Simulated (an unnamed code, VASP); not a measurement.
## TiO2 in VASP and in the unnamed code

Contents of INCAR:

```
PREC     = Accurate       # precision mode
ENCUT    = 520            # plane-wave cutoff, eV
EDIFF    = 1E-7           # SCF threshold, eV
ISMEAR   = 0              # smearing method
SIGMA    = 0.02           # smearing width, eV
LREAL    = F              # projectors in reciprocal space
LASPH    = T              # aspherical terms in the spheres
NELM     = 150            # most SCF steps
ALGO     = Normal         # electronic algorithm
ISIF     = 2              # what is computed and relaxed
LWAVE    = F              # write WAVECAR
LCHARG   = F              # write CHGCAR
LMAXMIX  = 4              # l up to which the mixer works
LDAU     = T              # DFT+U
LDAUTYPE = 2            
LDAUL    = 2 -1           # shell
LDAUU    = 4 0            # U, eV
LDAUJ    = 0 0          
LDAUPRINT= 1            
GGA      = PE             # functional
NBANDS   = 33             # bands
```

File KPOINTS:

```
regular mesh
0
Gamma
  6 6 10
```

Contents of POSCAR:

```
TiO2
1.0
    4.6403500095      0.0000000000      0.0000000000
    0.0000000000      4.6403500095      0.0000000000
    0.0000000000      0.0000000000      3.0061127007
Ti O
2 4
Direct
    0.5000000000      0.5000000000      0.0000000000
    0.0000000000      0.0000000000      0.5000000000
    0.6943530392      0.6943530392      0.5000000000
    0.8056469608      0.1943530392      0.0000000000
    0.1943530392      0.8056469608      0.0000000000
    0.3056469608      0.3056469608      0.5000000000
```

Input for the unnamed code:

```yaml
crystal:
  lattice:
    - [4.6403500095, 0.0, 0.0]
    - [0.0, 4.6403500095, 0.0]
    - [0.0, 0.0, 3.0061127007]
  atoms:
    - { symbol: Ti, position: [0.5, 0.5, 0.0] }
    - { symbol: Ti, position: [0.0, 0.0, 0.5] }
    - { symbol: O, position: [0.6943530392, 0.6943530392, 0.5] }
    - { symbol: O, position: [0.8056469608, 0.1943530392, 0.0] }
    - { symbol: O, position: [0.1943530392, 0.8056469608, 0.0] }
    - { symbol: O, position: [0.3056469608, 0.3056469608, 0.5] }
basis:
  ecutwfc: 420
kpoints:
  mp_grid: { grid: [6, 6, 10] }
  band_path: { path: [VBM, CBM], npoints: 2 }
hamiltonian:
  xc: pbe
  hubbard: { sites: [{ species: Ti, l: d, u_eff: 4.0 }] }
scf:
  occupations: { method: gaussian, width: 0.02 }
output:
  forces: true
  stress: true
  eigenvalues: true
checkpoint:
  read: start.run
  write: ck
  compress: false
  write_wavefunctions: false
  write_every: 100000
```

Alike in both runs: task single point; functional PBE; k mesh 6 × 6 × 10; occupations gaussian, width 0.02 eV; no spin polarisation; Hubbard terms Ti d U = 4.0 eV.

|  | VASP | unnamed code |
| --- | --- | --- |
| version | VASP 6.6.1 | unnamed code |
| potentials or method | VASP PAW PBE potentials, release 64 (Ti_sv, O) | scalar-relativistic, plane waves, PAW |
| plane-wave cutoff (eV) | 520 | 420 |
| valence electrons in the cell | 48 | 48 |

VASP gave:

| Quantity | Value |
| --- | --- |
| gap on the k mesh at the Fermi level (eV) | 2.31 |
| least direct gap on the mesh (eV) | 2.31 |
| pressure (GPa) | 4.0 |
| largest component of the traceless stress (GPa) | 0.47 |
| rms of the force components (eV/Å) | 0.070 |

Question: Estimate the unnamed code's values.

Answer: gap on the k mesh at the Fermi level (eV): 2.26; least direct gap on the mesh (eV): 2.30; pressure (GPa): 0.0; largest component of the traceless stress (GPa): 0.00; rms of the force components (eV/Å): 0.000.

The programs project onto different local orbitals, so the same U acts differently. Atom by atom the forces differ by 0.070 eV/Å (rms over components).

A k mesh can miss the band edges.
